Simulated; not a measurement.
## InGaP2 under changes of volume

One of the cells (23.615 Å³/atom); the others are scaled copies at fixed shape and fractional positions:

```xyz
4
Lattice="2.0274 1.1705 6.6343 -2.0274 1.1705 6.6343 0.0000 -2.3410 6.6343" Properties=species:S:1:pos:R:3 pbc="T T T"
In    0.0000    0.0000    9.9466
Ga    0.0000    0.0000   19.8987
P     0.0000    0.0000    7.3650
P     0.0000    0.0000   17.5231
```

The cell comes from a database or a generator and needn't be the stable form of this composition.

```yaml
Program: an electronic-structure code
Functional: PBE
Potentials_or_basis: built-in PAW
Cutoff: "420 eV (not typed: the program's choice for these potentials)"
k_mesh: 8 × 8 × 8
Occupations: fermi-dirac, width 0.05 eV
Spin: no spin polarisation
```

| volume (Å³/atom) | energy over the lowest point (meV/atom) | pressure (GPa) | gap on the mesh (eV) | largest force (eV/Å) |
| --- | --- | --- | --- | --- |
| 22.198 | 20.68 | 4.9 | 0.88 | 0.170 |
| 22.671 | 9.00 | 3.1 | 0.77 | 0.131 |
| 23.143 | 2.28 | 1.5 | 0.66 | 0.095 |
| 23.615 | 0.00 | 0.1 | 0.55 | 0.062 |
| 24.088 | ? | ? | ? | ? |
| 24.560 | 6.89 | -2.3 | 0.34 | 0.074 |
| 25.032 | 15.26 | -3.3 | 0.24 | 0.086 |

Problem. What does the run at 24.088 Å³/atom give?

Solution. Energy over the lowest point 1.68 meV/atom; pressure -1.2 GPa; gap on the mesh 0.45 eV; largest force 0.061 eV/Å.

Worked out: A Birch-Murnaghan fit of order 3 (a polynomial in V^(-2/3)) to the other rows has its minimum at 23.64 Å³/atom with B0 = V·E''(V) = 67 GPa and B' = 4.6 at fixed shape and positions, which overstates the stiffness. It gives 1.68 meV/atom at 24.088 Å³/atom, against the run's 1.68, and -dE/dV = -1.2 GPa, against -1.2. A straight line through the other rows of the gap, of slope -5.34 eV per unit of ln V (its deformation potential), gives 0.44 eV, against the run's 0.45.

Energies are extrapolated to zero smearing.

Caveats: spin-orbit coupling is left out, which moves the levels of the heavy elements.

A mesh can miss the band edges.

Cost: 7 timed runs behind this (PBE single point; inputs of 4 atoms) needed 5.8 to 8.8 s of wall time each (median 6.2 s), on 2 threads of Intel Xeon at 2.7 GHz. Launch command: `dft run input.yaml --threads 2 --pin off --max-ram 5120MiB --backend cpu --events-out ev --progress --plain --runs-dir out`. The hosts were shared, so the times are rough. The program was a development build.
